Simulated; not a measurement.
## EuAl2Ge2

Level of theory: DFT, PBE+U (U_eff = 6 eV on Eu 4f), scalar-relativistic, collinear spin; plane waves to 420 eV with PAW datasets, Γ-centred 8×8×4 mesh, 0.05 eV Gaussian smearing; PAW files: the program's generated set soft_2.

```
Eu Al Ge
1.0
     4.25372    0.00000    0.00000
    -2.12686    3.68383    0.00000
     0.00000    0.00000    7.32774
Eu Al Ge
1 2 2
Direct
  0.00000 0.00000 0.00000
  0.33333 0.66667 0.62761
  0.66667 0.33333 0.37239
  0.33333 0.66667 0.26726
  0.66667 0.33333 0.73274
```

The chain of runs began from a measured cell (COD), expanded in volume.

Magnetic state: ferromagnetic, site spin moments Eu 6.90 μB.

Q: Which orbitals carry the states at the Fermi level, and how many states are there?

A: Within 0.1 eV of it: Ge 4p 43 %, Eu 5d 23 %, Al 3p 15 % (shares among the projected shells). The density of states at the Fermi level is about 0.51 states/eV per cell, averaged over 0.3 eV.

Density of states (tetrahedra, averaged over 0.3 eV; states/eV per cell of 5 atoms; energy in eV from the Fermi level; projections on Löwdin-orthogonalised atomic orbitals, summed over sites):

```csv
E,total,Ge 4p,Al 3p,Eu 4f up,Eu 5d up,Eu 5d down
-6.10,0.0,0.0,0.0,0.0,0.0,0.0
-5.80,0.3,0.1,0.0,0.0,0.0,0.0
-5.50,2.4,1.0,0.2,0.0,0.1,0.1
-5.20,1.8,0.8,0.2,0.0,0.1,0.1
-4.90,2.3,1.0,0.2,0.0,0.1,0.1
-4.60,2.2,0.9,0.2,0.0,0.1,0.1
-4.30,1.8,0.7,0.2,0.0,0.1,0.1
-4.00,1.3,0.5,0.3,0.0,0.0,0.0
-3.70,1.0,0.4,0.4,0.0,0.0,0.0
-3.40,1.1,0.5,0.4,0.0,0.0,0.0
-3.10,1.6,0.7,0.6,0.1,0.0,0.0
-2.80,3.1,1.3,1.0,0.2,0.2,0.1
-2.50,4.6,2.0,1.5,0.6,0.2,0.2
-2.20,14.0,1.4,0.7,11.4,0.2,0.1
-1.90,12.3,1.3,0.7,9.7,0.2,0.2
-1.60,3.4,1.5,0.7,0.6,0.2,0.2
-1.30,3.6,1.9,0.6,0.3,0.3,0.3
-1.00,3.1,1.9,0.5,0.2,0.2,0.2
-0.70,1.9,1.2,0.3,0.1,0.2,0.1
-0.40,1.0,0.7,0.1,0.0,0.1,0.1
-0.10,0.5,0.3,0.1,0.0,0.1,0.0
0.20,0.6,0.1,0.1,0.0,0.1,0.1
0.50,1.0,0.1,0.2,0.0,0.2,0.1
0.80,1.6,0.2,0.3,0.0,0.4,0.2
1.10,2.2,0.2,0.5,0.0,0.4,0.3
1.40,2.2,0.3,0.5,0.0,0.4,0.3
1.70,3.2,0.4,0.7,0.0,0.6,0.5
2.00,3.2,0.5,0.7,0.0,0.4,0.5
2.30,3.2,0.4,0.8,0.0,0.6,0.4
2.60,4.1,0.5,1.0,0.0,0.8,0.4
2.90,4.5,0.6,1.1,0.0,0.9,0.5
3.20,4.1,0.6,1.0,0.0,0.7,0.7
3.50,3.9,0.6,1.0,0.0,0.6,0.7
3.80,3.3,0.6,0.9,0.0,0.5,0.5
4.10,3.1,0.5,0.8,0.0,0.6,0.4
4.40,3.2,0.5,0.8,0.0,0.8,0.4
4.70,3.9,0.5,0.8,0.0,1.2,0.5
5.00,3.6,0.5,0.8,0.0,0.8,0.5
5.30,3.8,0.5,1.0,0.0,0.4,0.7
5.60,4.0,0.5,1.1,0.0,0.4,0.8
5.90,4.3,0.5,1.1,0.0,0.4,1.0
```

For elements this heavy, spin–orbit coupling would shift levels and gaps; it isn't included here. The run wasn't fully tested for a lower electronic state. Site moments are of spin, integrated over atomic spheres. Only parallel moments were tried, so the real magnetic order may be another.

Run time: the run behind this (5 atoms in its input, 3 SCF iterations) took 29 s (wall time) on 4 threads of Intel Xeon Platinum 8488C (Sapphire Rapids), with a peak memory of 1.3 GiB. Launch command: `dft run input.yaml --threads 4 --pin off --max-ram 7168MiB --backend cpu --events-out ev --progress --plain --runs-dir out`. The host was shared with other jobs. The program was a development build.
